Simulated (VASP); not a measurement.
TiO:

```
Ti O
1.0
     2.85161    0.00000    0.00000
    -1.42580    2.46956    0.00000
     0.00000    0.00000    5.56750
Ti O
2 2
Cartesian
  1.4258 0.8232 4.1756
  0.0000 1.6464 1.3919
  0.0000 0.0000 2.7838
  0.0000 0.0000 0.0000
```

The cell comes from a database or a generator and needn't be the stable form of this composition.

- Program: VASP 6.6.1
- Task: single point
- Functional: PBEsol
- Potentials or basis: VASP PAW PBE potentials, release 64 (Ti_sv, O)
- Cutoff: 520 eV
- k mesh: 11 × 11 × 5
- Occupations: fermi-dirac, width 0.05 eV
- Spin: no spin polarisation

On this cell: pressure -9.3 GPa; largest force under 0.003 eV/Å; band gap on the k mesh none (metal or under the smearing width).

The same run follows on a disturbed copy (atoms moved at random, drawn with an rms of 0.05 Å):

```
CELL_PARAMETERS angstrom
2.85161 0.00000 0.00000
-1.42580 2.46956 0.00000
0.00000 0.00000 5.56750
ATOMIC_POSITIONS crystal
Ti 0.67189 0.31794 0.75266
Ti 0.32931 0.65893 0.25927
O 0.00238 0.00324 0.49778
O 0.99564 0.98510 0.00258
```

What changes?

The energy (extrapolated to zero smearing) moves by +8.0 meV/atom; pressure -8.9 GPa; largest force 0.879 eV/Å; band gap on the k mesh none (metal or under the smearing width).

Forces in eV/Å, atoms in the order of the input:
```
Ti  -0.183  0.117  0.122
Ti   0.052  0.055 -0.876
O    0.082 -0.244  0.577
O    0.049  0.071  0.176
```

Stress tensor (GPa, compression positive):
```
 -8.10  -0.01   0.02
 -0.01  -7.76  -0.25
  0.02  -0.25 -10.85
```

Caveats: the PAW data sets were made with another functional, which shifts forces and pressure a little; semilocal functionals often make such compounds metallic where correlation or magnetic order opens a gap, which also shifts bond lengths.

Of two timed runs behind this (PBEsol single point; inputs of 4 atoms), the shorter took 28 s of wall time and the longer 2.8 min, on one MPI rank of Intel Xeon Platinum 8488C (Sapphire Rapids). Launch command: `mpirun -np 1 vasp_std > vasp.out`. The hosts were shared, so the times are rough.
